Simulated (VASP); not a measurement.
# Mg2Ge (Fm-3m) in VASP: notebook

Mg2Ge is run at these levels: PBEsol; tasks: single point, relaxation of cell and atoms.

All numbers are computed with VASP 6.6.1; they aren't measurements. Logs are shortened: lines on timing, memory, paths and dates and some standing lists are left out, and cuts for length are marked.

## (1) The cell of the first run

Symmetry: Fm-3m, No. 225, cubic system. The conventional cell has a = 6.364 Å, b = 6.364 Å, c = 6.364 Å, α = 90.00°, β = 90.00°, γ = 90.00°. Mg (site symmetry -43m) has 4 Ge at 2.76 Å and 6 Mg at 3.18 Å within 3.6 Å. Within 3.6 Å of Ge (site symmetry m-3m) lie 8 Mg at 2.76 Å.

## (2) Single point, PBEsol

The input, INCAR:

```
SYSTEM = Mg2Ge
ALGO = Normal ; EDIFF = 1E-6
ENCUT = 600 ; GGA = PS
GGA_COMPAT = .False. ; ISIF = 2
ISMEAR = 0 ; LASPH = .True.
LCHARG = .False. ; LREAL = .False.
LWAVE = .False. ; NBANDS = 16
NELM = 120 ; PREC = Accurate
SIGMA = 0.01
```

The input, KPOINTS:

```
k-points
0
Gamma
  12 12 12
  0 0 0
```

The input, POSCAR:

```
Mg2Ge
1.0
    0.0000000000      3.1819484353      3.1819484353
    3.1819484353      0.0000000000      3.1819484353
    3.1819484353      3.1819484353      0.0000000000
Mg Ge
2 1
Direct
    0.2500000000      0.2500000000      0.2500000000
    0.7500000000      0.7500000000      0.7500000000
    0.0000000000      0.0000000000      0.0000000000
```

Potentials or basis: VASP PAW PBE potentials, release 64 (Mg, Ge_d).

The run is started by

```
cat potpaw_PBE.64/Mg/POTCAR potpaw_PBE.64/Ge_d/POTCAR > POTCAR
mpirun -np 1 vasp_std > vasp.out
```

OUTCAR:

```text
SYSTEM = Mg2Ge
   EDIFF = 1E-6
   ENCUT = 600
   GGA = PS
   ISIF = 2
   ISMEAR = 0
   LASPH = .True.
   LREAL = .False.
   NELM = 120
   PREC = Accurate

 ion  position               nearest neighbor table
   1  0.250  0.250  0.250-   3 2.76   3 2.76   3 2.76   3 2.76   2 3.18   2 3.18   2 3.18   2 3.18
                             2 3.18   2 3.18
   2  0.750  0.750  0.750-   3 2.76   3 2.76   3 2.76   3 2.76   1 3.18   1 3.18   1 3.18   1 3.18
                             1 3.18   1 3.18
   3  0.000  0.000  0.000-   2 2.76   2 2.76   2 2.76   1 2.76   1 2.76   1 2.76   2 2.76   1 2.76

  LATTYP: Found a face centered cubic cell.
 ALAT       =     6.3638968706

  Lattice vectors:

 A1 = (   0.0000000000,   3.1819484353,   3.1819484353)
 A2 = (   3.1819484353,   0.0000000000,   3.1819484353)
 A3 = (   3.1819484353,   3.1819484353,   0.0000000000)

Analysis of symmetry for initial positions (statically):
=====================================================================
 Subroutine PRICEL returns:
 Original cell was already a primitive cell.

 Routine SETGRP: Setting up the symmetry group for a
 face centered cubic supercell.

 Subroutine GETGRP returns: Found 48 space group operations
 (whereof 48 operations were pure point group operations)
 out of a pool of 48 trial point group operations.

The static configuration has the point symmetry O_h .

Analysis of symmetry for dynamics (positions and initial velocities):
=====================================================================
 Subroutine PRICEL returns:
 Original cell was already a primitive cell.

 Routine SETGRP: Setting up the symmetry group for a
 face centered cubic supercell.

 Subroutine GETGRP returns: Found 48 space group operations
 (whereof 48 operations were pure point group operations)
 out of a pool of 48 trial point group operations.

The dynamic configuration has the point symmetry O_h .

 Subroutine INISYM returns: Found 48 space group operations
 (whereof 48 operations are pure point group operations),
 and found     1 'primitive' translations

----------------------------------------------------------------------------------------

                                     Primitive cell

  volume of cell :      64.4332

  direct lattice vectors                    reciprocal lattice vectors
     0.000000000  3.181948435  3.181948435    -0.157136424  0.157136424  0.157136424
     3.181948435  0.000000000  3.181948435     0.157136424 -0.157136424  0.157136424
     3.181948435  3.181948435  0.000000000     0.157136424  0.157136424 -0.157136424

  length of vectors
     4.499954632  4.499954632  4.499954632     0.272168271  0.272168271  0.272168271

  position of ions in fractional coordinates (direct lattice)
     0.250000000  0.250000000  0.250000000
     0.750000000  0.750000000  0.750000000
     0.000000000  0.000000000  0.000000000

  ion indices of the primitive-cell ions
   primitive index   ion index
                 1           1
                 2           2
                 3           3

----------------------------------------------------------------------------------------

 KPOINTS: k-points

Automatic generation of k-mesh.
 Grid dimensions read from file:
 generate k-points for:   12   12   12

 Generating k-lattice:

  Cartesian coordinates                     Fractional coordinates (reciprocal lattice)
    -0.013094702  0.013094702  0.013094702     0.083333333  0.000000000  0.000000000
     0.013094702 -0.013094702  0.013094702     0.000000000  0.083333333  0.000000000
     0.013094702  0.013094702 -0.013094702     0.000000000  0.000000000  0.083333333

  Length of vectors
     0.022680689  0.022680689  0.022680689

  Shift w.r.t. Gamma in fractional coordinates (k-lattice)
     0.000000000  0.000000000  0.000000000

 Subroutine IBZKPT returns following result:
 ===========================================

 Found     72 irreducible k-points:

 Following reciprocal coordinates:
            Coordinates               Weight
  0.000000  0.000000  0.000000      1.000000
  0.083333  0.000000  0.000000      8.000000
  0.166667  0.000000  0.000000      8.000000
  0.250000  0.000000  0.000000      8.000000
  0.333333  0.000000  0.000000      8.000000
  0.416667  0.000000  0.000000      8.000000
[... 16 lines left out ...]
  0.500000  0.166667  0.000000     24.000000
 -0.416667  0.166667  0.000000     24.000000
 [... further k-points ...]
   k-points           NKPTS =     72   k-points in BZ     NKDIM =     72   number of bands    NBANDS=     16
   number of dos      NEDOS =    301   number of ions     NIONS =      3
   total plane-waves  NPLWV =  46656
   dimension x,y,z NGX =    36 NGY =   36 NGZ =   36
   dimension x,y,z NGXF=    72 NGYF=   72 NGZF=   72
   ions per type =               2   1
   NGX,Y,Z   is equivalent  to a cutoff of  13.30, 13.30, 13.30 a.u.
   NGXF,Y,Z  is equivalent  to a cutoff of  26.60, 26.60, 26.60 a.u.
 SYSTEM =  Mg2Ge
   PREC   = accura    normal or accurate (medium, high low for compatibility)
   ISTART =      0    job   : 0-new  1-cont  2-samecut
   ICHARG =      2    charge: 1-file 2-atom 10-const
   ISPIN  =      1    spin polarized calculation?
   LNONCOLLINEAR =      F non collinear calculations
   LSORBIT =      F    spin-orbit coupling
   LASPH  =      T    aspherical Exc in radial PAW
   ENCUT  =  600.0 eV  44.10 Ry    6.64 a.u.   8.99  8.99  8.99*2*pi/ulx,y,z
   NELM   =    120;   NELMIN=  2; NELMDL= -5     # of ELM steps
   EDIFF  = 0.1E-05   stopping-criterion for ELM
   LREAL  =      F    real-space projection
   EDIFFG = 0.1E-04   stopping-criterion for IOM
   NSW    =      0    number of steps for IOM
   IBRION =     -1    ionic relax: 0-MD 1-quasi-New 2-CG
   NFREE  =      0    steps in history (QN), initial steepest desc. (CG)
   ISIF   =      2    stress and relaxation
   ISYM   =      2    0-nonsym 1-usesym 2-fastsym
   POTIM  = 0.5000    time-step for ionic-motion
   TEBEG  =    0.0;   TEEND  =   0.0 temperature during run
   PSTRESS=    0.0 pullay stress
   NELECT =      18.0000    total number of electrons
   NUPDOWN=      -1.0000    fix difference up-down
   EMIN   =  10.00;   EMAX   =-10.00  energy-range for DOS
   EFERMI =   0.00;   METHOD = LEGACY
   ISMEAR =     0;   SIGMA  =   0.01  broadening in eV -4-tet -1-fermi 0-gaus
   EFERMI_NEDOS =   21; number of points for ismear=-14 and -15
   IALGO  =     38    algorithm
   IMIX   =      4    mixing-type and parameters
     AMIX     =   0.40;   BMIX     =  1.00
     AMIX_MAG =   1.60;   BMIX_MAG =  1.00
  volume/ion in A,a.u.               =      21.48       144.94
  Fermi-wavevector in a.u.,A,eV,Ry     =   1.070194  2.022373 15.582961  1.145315
  Thomas-Fermi vector in A             =   2.205897
   LORBIT       =      0    0 simple, 1 ext, 2 COOP (PROOUT), +10 PAW based schemes
   GGA     = PS    functional components
   LHFCALC =     F    Hartree Fock is set to
   AEXX    =    0.0000 exact exchange contribution
   IVDW    =     0    specifies the selected vdW correction
   LEPSILON=     F    determine dielectric tensor
   LRPA    =     F    only Hartree local field effects (RPA)
 non-spin polarized calculation
 Gauss-broadening in eV      SIGMA  =   0.01
  energy-cutoff  :      600.00
  volume of cell :       64.43
 maximum number of plane-waves:      2180
   NGX = 17   NGY = 17   NGZ = 17

 number of electron      18.0000006 magnetization

 Free energy of the ion-electron system (eV)
  ---------------------------------------------------
  ext. energy  EPLUGINS =         0.00000000
  ---------------------------------------------------
  free energy    TOTEN  =        -9.24649288 eV

  energy without entropy =       -9.24649288  energy(sigma->0) =       -9.24649288

 E-fermi :   3.5326     XC(G=0):  -9.2198

 val. band max:        3.4938833019   @ k =   0.0000   0.0000   0.0000
 cond. band min:       3.5756538027   @ k =   0.5000   0.5000   0.0000
 fundamental gap:      0.0817705008
 Fermi energy:         3.5326403742

 k-point     1 :       0.0000    0.0000    0.0000
  band No.  band energies     occupation
      1     -20.1417      2.00000
      2     -20.1417      2.00000
      3     -20.1417      2.00000
      4     -20.1229      2.00000
      5     -20.1229      2.00000
      6      -6.3002      2.00000
[... 8 lines left out ...]
     15       9.6213      0.00000
     16       9.7535      0.00000

 k-point     2 :       0.0833    0.0000    0.0000
  band No.  band energies     occupation
      1     -20.1417      2.00000
      2     -20.1417      2.00000
      3     -20.1417      2.00000
      4     -20.1229      2.00000
      5     -20.1229      2.00000
      6      -6.2416      2.00000
[... 8 lines left out ...]
     15       9.1013      0.00000
     16      10.0509      0.00000

 k-point     3 :       0.1667    0.0000    0.0000
  band No.  band energies     occupation
      1     -20.1417      2.00000
      2     -20.1414      2.00000
      3     -20.1414      2.00000
      4     -20.1229      2.00000
      5     -20.1229      2.00000
      6      -6.0707      2.00000
[... 8 lines left out ...]
     15       8.6232      0.00000
     16       9.7854      0.00000

 k-point     4 :       0.2500    0.0000    0.0000
  band No.  band energies     occupation
      1     -20.1416      2.00000
      2     -20.1412      2.00000
      3     -20.1412      2.00000
      4     -20.1228      2.00000
      5     -20.1228      2.00000
      6      -5.8039      2.00000
[... 8 lines left out ...]
     15       8.7795      0.00000
     16       9.4169      0.00000
[... 324 lines left out ...]
 k-point    22 :       0.4167    0.1667    0.0000
  band No.  band energies     occupation
      1     -20.1418      2.00000
      2     -20.1406      2.00000
      3     -20.1404      2.00000
      4     -20.1231      2.00000
      5     -20.1224      2.00000
      6      -5.2061      2.00000
[... 8 lines left out ...]
     15      11.4040      0.00000
     16      11.5450      0.00000

 k-point    23 :       0.5000    0.1667    0.0000
  band No.  band energies     occupation
      1     -20.1415      2.00000
      2     -20.1406      2.00000
      3     -20.1403      2.00000
      4     -20.1229      2.00000
      5     -20.1225      2.00000
      6      -4.9681      2.00000
[... 8 lines left out ...]
     15      11.5066      0.00000
     16      11.9690      0.00000

 k-point    24 :      -0.4167    0.1667    0.0000
  band No.  band energies     occupation
      1     -20.1413      2.00000
      2     -20.1407      2.00000
      3     -20.1403      2.00000
      4     -20.1228      2.00000
      5     -20.1226      2.00000
      6      -4.9306      2.00000
[... 8 lines left out ...]
     15      10.2279      0.00000
     16      11.0795      0.00000

 [... further k-points ...]
[... 5 lines left out ...]
  --------------------------------------------------------------------------------------
  -------------------------------------------------------------------------------------
  Total       -0.0269270     -0.0269270     -0.0269270      0.0000000     -0.0000000      0.0000000
  in kB       -0.6695582     -0.6695582     -0.6695582      0.0000000     -0.0000000      0.0000000
  external PRESSURE =      -0.6695582 kB  Pullay stress =       0.0000000 kB

 VOLUME and BASIS-vectors are now :
 -----------------------------------------------------------------------------
  energy-cutoff  :      600.00
  volume of cell :       64.43
      direct lattice vectors                 reciprocal lattice vectors
     0.000000000  3.181948435  3.181948435    -0.157136424  0.157136424  0.157136424
     3.181948435  0.000000000  3.181948435     0.157136424 -0.157136424  0.157136424
     3.181948435  3.181948435  0.000000000     0.157136424  0.157136424 -0.157136424

 POSITION                                       TOTAL-FORCE (eV/Angst)
 -----------------------------------------------------------------------------------
      1.59097      1.59097      1.59097        -0.000000     -0.000000     -0.000000
      4.77292      4.77292      4.77292         0.000000      0.000000      0.000000
      0.00000      0.00000      0.00000         0.000000      0.000000      0.000000
 -----------------------------------------------------------------------------------
    total drift:                               -0.000000      0.000000      0.000000

  FREE ENERGIE OF THE ION-ELECTRON SYSTEM (eV)
  ---------------------------------------------------
  free  energy   TOTEN  =        -9.2464928758 eV

  energy  without entropy=       -9.2464928758  energy(sigma->0) =       -9.24649288
```

Run time: 89 s. Hardware: 1 thread of Intel Xeon Platinum 8375C at 2.90GHz (Ice Lake), shared host; peak memory 0.26 GiB.

Results:

```yaml
Free_energy: -9.2465 eV
Pressure: -0.1 GPa
Band_gap_on_the_k_mesh: 0.08 eV, indirect (least direct gap 1.04 eV)
```

Caveat: the PAW data sets were made with another functional, which shifts forces and pressure a little. A k mesh can miss the band edges.

## (3) Relaxation of cell and atoms, PBEsol

The input, INCAR:

```
ALGO = Normal
EDIFF = 1E-7
EDIFFG = -0.001
ENCUT = 600
GGA = PS
GGA_COMPAT = False
IBRION = 2
ISIF = 3
ISMEAR = 0
LASPH = True
LCHARG = False
LREAL = False
LWAVE = False
NELM = 120
NELMIN = 4
NSW = 80
PREC = Accurate
SIGMA = 0.01
```

The input, KPOINTS:

```
k-points
0
Gamma
  12 12 12
```

POSCAR is that of step 2.

Potentials or basis: VASP PAW PBE potentials, release 64 (Mg, Ge_d).

The run is started by

```
cat potpaw_PBE.64/Mg/POTCAR potpaw_PBE.64/Ge_d/POTCAR > POTCAR
mpirun -np 1 vasp_std > vasp.out
```

Wall time 2.3 min (1 thread of Intel Xeon Platinum 8375C at 2.90GHz (Ice Lake), shared host); peak memory 0.27 GiB.

The run converged. Its results:

- Free energy: -9.2465 eV
- Relaxed volume: 21.45 Å³/atom
- Relaxed cell: a = 4.498 Å, b = 4.498 Å, c = 4.498 Å, α = 60.00°, β = 60.00°, γ = 60.00°
- Space group after relaxing (to 0.05 Å): Fm-3m (No. 225)
- Energy gained by relaxing: 0.0 meV/atom
- Ionic steps: 3
- Pressure after relaxing: 0.0 GPa
- Band gap on the k mesh: 0.08 eV, indirect (least direct gap 1.04 eV)

Final structure:
```cif
data_structure
_symmetry_space_group_name_H-M 'P 1'
_symmetry_Int_Tables_number 1
_cell_length_a 4.4982
_cell_length_b 4.4982
_cell_length_c 4.4982
_cell_angle_alpha 60.000
_cell_angle_beta 60.000
_cell_angle_gamma 60.000
_cell_volume 64.36
loop_
_atom_site_label
_atom_site_type_symbol
_atom_site_fract_x
_atom_site_fract_y
_atom_site_fract_z
_atom_site_occupancy
Mg1 Mg 0.25000 0.25000 0.25000 1
Mg2 Mg 0.75000 0.75000 0.75000 1
Ge1 Ge 0.00000 0.00000 0.00000 1
```

Levels at points of the mesh, in eV from the valence-band top:
```csv
k point,band 6,band 7,band 8,band 9,band 10,band 11,band 12,band 13
"(0.00, 0.00, 0.00)",-9.80,0.00,0.00,0.00,1.05,2.85,2.85,2.85
"(0.50, 0.00, 0.00)",-8.55,-4.89,-0.74,-0.74,1.05,2.76,2.76,4.79
"(0.50, 0.50, 0.00)",-8.09,-4.55,-2.03,-2.03,0.08,0.59,7.92,7.92
```

Caveat: the PAW data sets were made with another functional, which shifts forces and pressure a little. A k mesh can miss the band edges.
